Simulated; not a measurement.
# Compressing ScAl: a fit and a missing row

ScAl, Pm-3m, a = 3.379 Å. The structure is a Materials Project entry; whether it is the stable form wasn't checked. The program: PBE, PAW, 420 eV, Γ-centred 12×12×12 mesh on 2 atoms, Gaussian smearing 0.10 eV; no spin polarisation. Symmetry fixes shape and atoms, so the cell is only scaled; pressure is positive in compression.

```tsv
V (Å³/atom)	P (GPa)
16.977	12.59
17.556	?
18.134	5.33
18.713	2.43
19.292	0.00
19.871	-2.12
20.449	-3.97
21.221	-5.97
```

Take V0 = 19.292 Å³/atom, fit the third-order Birch–Murnaghan form to the other rows, and predict the missing pressure.

With the Eulerian strain f = ½[(V0/V)^(2/3) − 1] and y = P/[3f(1 + 2f)^(5/2)], the form is the line y = B0 + 1.5 B0 (B0′ − 4) f. Rows (f, y): 0.04448, 76.2; 0.02107, 76.1; 0.01026, 75.0; -0.00976, 76.1; -0.01904, 76.6; -0.03078, 75.8. Means f = 0.002705, y = 75.967; Σ(Δf)² = 0.003889, ΣΔfΔy = -0.004960; the slope is their ratio. y = 75.97 − 1.275 f GPa, so B0 = 76.0 GPa and B0′ = 4 + 2 × (-1.275)/(3 × 75.97) = 3.99. At V = 17.556, f = 0.03244, y = 75.93 and P = 8.65 GPa. The run gave 8.69 GPa, so the fit is 0.04 GPa too low, within twice the rms miss on the fitted rows (0.03 GPa).

Wall times with 2 atoms in the input, where recorded: PBE single point (7 runs), 2 to 2.9 s each on one thread of Intel Xeon Platinum 8259CL (Skylake/Cascade Lake); PBE cell relaxation, 4.8 s on 2 threads of AMD EPYC 7R43 (Zen 3). This isn't a like-for-like benchmark. The hosts were shared, and the program was a development build.
